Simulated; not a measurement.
EuMn₂As₂

Method: PBE, scalar-relativistic; collinear spin; PAW, 420 eV, 8×8×4 k-mesh, Gaussian smearing of 0.05 eV. The datasets are the program's generated set soft_2.

```cif
data_structure
_symmetry_space_group_name_H-M 'P 1'
_symmetry_Int_Tables_number 1
_cell_length_a 4.1778
_cell_length_b 4.1778
_cell_length_c 7.0007
_cell_angle_alpha 90.000
_cell_angle_beta 90.000
_cell_angle_gamma 120.000
_cell_volume 105.82
loop_
_atom_site_label
_atom_site_type_symbol
_atom_site_fract_x
_atom_site_fract_y
_atom_site_fract_z
_atom_site_occupancy
Eu1 Eu 0.00000 0.00000 0.00362 1
Mn1 Mn 0.33333 0.66667 0.61395 1
Mn2 Mn 0.66667 0.33333 0.38291 1
As1 As 0.33333 0.66667 0.26680 1
As2 As 0.66667 0.33333 0.73271 1
```

The chain of runs began from a cell as deposited in COD, expanded in volume.

Magnetic state: ferrimagnetic, site spin moments Eu 6.69; Mn 3.47, -3.44 μB.

The cell is relaxed to zero pressure at this level.

Path: Γ–M–K–Γ–A–L–H–A | L–M | H–K, with Γ = (0.000, 0.000, 0.000), M = (0.500, 0.000, 0.000), K = (0.333, 0.333, 0.000), A = (0.000, 0.000, 0.500), L = (0.500, 0.000, 0.500), H = (0.333, 0.333, 0.500) in reciprocal vectors of the calculation's cell.

Question: Is it a metal or an insulator, and if it has a gap, where are the band edges on this path?

Answer: A metal: bands cross the Fermi level.

Bands as a text map, energy in eV from the Fermi level (dashes), each leg drawn with the same width, + spin up, o spin down, # both:
```
  3.71 |#o# + #oo###########o###o#o  o##+++++ +  #o  #o#o ++ +##oooooooo###
  3.43 | #++ #     o###o +###   #oooo##oo+####o##o#   ##+o###o     #####++#
  3.14 |o#  o    oo+   +o +o#ooo ###o#+++o       ###o####o         #++     
  2.86 | #oo#oooo++     +o  o   #++++#oo       oo+ +#+++#+     oooo        
  2.57 |#++#+++++        +o++###ooo##+++#o   oo++       +#   o#++++        
  2.29 |+##+              +##++####      +#o#++           oo#+             
  2.00 | #+#            ##### #+  +##########+        ########             
  1.71 |#o+ ##ooo#######  #+o#        #      o###+ ### o+     ###oo   o####
  1.43 |#+#+# +++    ##    #+##        ###    +########+         ++########
  1.14 |   o##++#####  ####    ##oooooo   #####     ## ooo#####++++        
  0.86 |####o#################################o##### ######################
  0.57 | #        o#####    #         o#################  ###o     ###+####
  0.29 |++#o       ###+## o#+++++         ++++ oo###o     ++##     ##ooo  +
  0.00 |oo++#######------#++#oooo####++++--------------++#----#####--------
 -0.29 |++#++++++++++++++++##++++++++##++++++++++++++++##++++++++++++++++++
 -0.57 |#### ++++         o+###+++++++##o              #++     ++++        
 -0.86 |++###            #+#+++#o     +o+o            #+                   
 -1.14 |   o+#o         # #+    +#ooooo#o####oo     o##ooo####oo           
 -1.43 |   +o+#######oo# ##       ++++++#++++####oo##++++++++######oooooooo
 -1.71 |    +o+++##oo#####        oooo   o    +#####+#  oo     ++++########
 -2.00 |################# o#######+++###o+o oooo#oo##o###+    oo###oo######
 -2.29 |  #oo o#####+  +####+         +##########++++#o+  #########++++    
 -2.57 |   ++#++++#oo  o#++                  +#o   o#++          ++        
 -2.86 |     o###########o            o#ooo#############  #################
 -3.14 |######+++#######o###############+######o####o#########+++++########
 -3.43 |####+oo####ooooo##+########oooooo#############oooo##############ooo
 -3.71 |oo#####+####++++o###oooooo ++####     +#o  o#####+     ++++    ++++
 -4.00 |+##o       +##o#+#o##+++++####          +#o+    ##         oooooooo
        Γ      M      K      Γ      A      L      H      AL       MH      K
```

Without a U the 4f levels of Eu lie too near the Fermi level, so their share of the states there, and what hangs on it, is overstated. Scalar-relativistic only: spin–orbit splittings of the heavy atoms' levels are missing. The run wasn't fully tested for a lower electronic state. Site moments are of spin, integrated over atomic spheres.

Cost: the run behind this (5 atoms in its input, 2 SCF iterations) took 69 s (wall time) on 4 threads of AMD EPYC 7R43 (Zen 3), with a peak memory of 1.4 GiB. The command was `dft run input.yaml --threads 4 --pin off --max-ram 7168MiB --backend cpu --events-out ev --progress --plain --runs-dir out`. The host was shared, and the program was a development build.
